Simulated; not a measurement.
# ZrS₃: start and end of a relaxation

Recipe of this trial structure of ZrS₃: random cell by space group and Wyckoff sites (P6/mmm, No. 191). The dimensions are guesses.

start:

Space group P6/mmm (No. 191). a = 3.781 Å, b = 3.781 Å, c = 7.108 Å, α = 90.00°, β = 90.00°, γ = 120.00°
```json
{"atom": "Zr", "site": "1a", "symmetry": "6/mmm", "x": "0.0000", "y": "0.0000", "z": "0.0000"}
{"atom": "S", "site": "2e", "symmetry": "6mm", "x": "0.0000", "y": "0.0000", "z": "0.2523"}
{"atom": "S", "site": "1b", "symmetry": "6/mmm", "x": "0.0000", "y": "0.0000", "z": "0.5000"}
```

Method: DFT PBE, scalar-relativistic, plane waves, PAW. Cutoff 420 eV, Gaussian smearing, Γ-centred meshes. Cell and atoms relax first on a coarse mesh and then on a finer one. In between, the cell is made exact in the group found at 0.06 Å. In metals the finer mesh still leaves noise of several meV/atom or more. The steps can't lower the symmetry of their start. No spin polarisation in the relaxation; trial moments died out in a coarse test.

end:

Space group P6/mmm (No. 191). a = 3.487 Å, b = 3.487 Å, c = 9.107 Å, α = 90.00°, β = 90.00°, γ = 120.00°
| atom | site | symmetry | x | y | z |
| --- | --- | --- | --- | --- | --- |
| Zr | 1a | 6/mmm | 0.0000 | 0.0000 | 0.0000 |
| S | 2e | 6mm | 0.0000 | 0.0000 | 0.2613 |
| S | 1b | 6/mmm | 0.0000 | 0.0000 | 0.5000 |

The symmetry stays P6/mmm (No. 191). The volume per atom grows by 9.0 %, from 22.0 to 24.0 Å³. The shortest distance goes from 1.76 Å (S–S) to 2.17 Å (S–S). The ratio c/a of the conventional cell changes by a factor of 1.39. The energy falls by about 3.0 eV/atom (the start's value is from the coarse mesh).

```yaml
Volume_per_atom: 23.98 Å³
Density: 3.24 g/cm³
Energy_over_the_elements: +0.24 eV/atom
Gap_on_the_18×18×6_mesh_of_the_4-atom_cell: 0 eV (a metal)
```

The zero of energy is the elements' standard structures at the same level; no fitted shifts are applied. The separate elements lie lower, so it is unstable against them.

The last run used Gaussian smearing of 0.10 eV. The reference form of S is held partly by dispersion forces, which this level lacks. Symmetry constrained the relaxation, so the result can be a saddle point. In all, the 3 runs took 79 s on 1 thread of Arm Neoverse V2 (shared host). Another cell of ZrS3 relaxed alike, in P2_1/m (a Materials Project cell), lies 1.48 eV/atom lower, so this cell isn't the stable form at this level.
